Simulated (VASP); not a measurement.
A run of VASP 6.6.1 is set up as follows.

The input INCAR:

```
ALGO     = Normal         # electronic algorithm
EDIFF    = 1E-6           # SCF threshold, eV
ENCUT    = 520            # plane-wave cutoff, eV
GGA      = PE             # functional
ISIF     = 2              # what is computed and relaxed
ISMEAR   = 0              # smearing method
LASPH    = T              # aspherical terms in the spheres
LCHARG   = F              # write CHGCAR
LREAL    = F              # projectors in reciprocal space
LWAVE    = F              # write WAVECAR
NBANDS   = 16             # bands
NELM     = 100            # most SCF steps
PREC     = Accurate       # precision mode
SIGMA    = 0.02           # smearing width, eV
```

The input KPOINTS:

```
k-points
0
Gamma
  12 12 6
```

Contents of POSCAR:

```
BP
1.0
    3.1997587598      0.0000000000      0.0000000000
   -1.5998793799      2.7710723720      0.0000000000
    0.0000000000      0.0000000000      5.3055677954
B P
2 2
Direct
    0.6666666667      0.3333333333      0.5003782292
    0.3333333333      0.6666666667      0.0003782292
    0.6666666667      0.3333333333      0.8746217708
    0.3333333333      0.6666666667      0.3746217708
```

Potentials or basis: VASP PAW PBE potentials, release 64 (B, P).

Run with:

```bash
$ cat potpaw_PBE.64/B/POTCAR potpaw_PBE.64/P/POTCAR > POTCAR
$ mpirun -np 1 vasp_std > vasp.out
```

Predict the band gap on the k mesh.

1.07 eV, indirect (least direct gap 2.74 eV).

Predict the pressure.

-0.2 GPa.

A k mesh can miss the band edges. A hybrid or GW would open this gap; PBE tends to underestimate it.

Cost: the PBE single point behind this (4 atoms in its input) needed 44 s of wall time on one MPI rank of AMD EPYC 7R13 (Zen 3). The host was shared, so the time is rough.
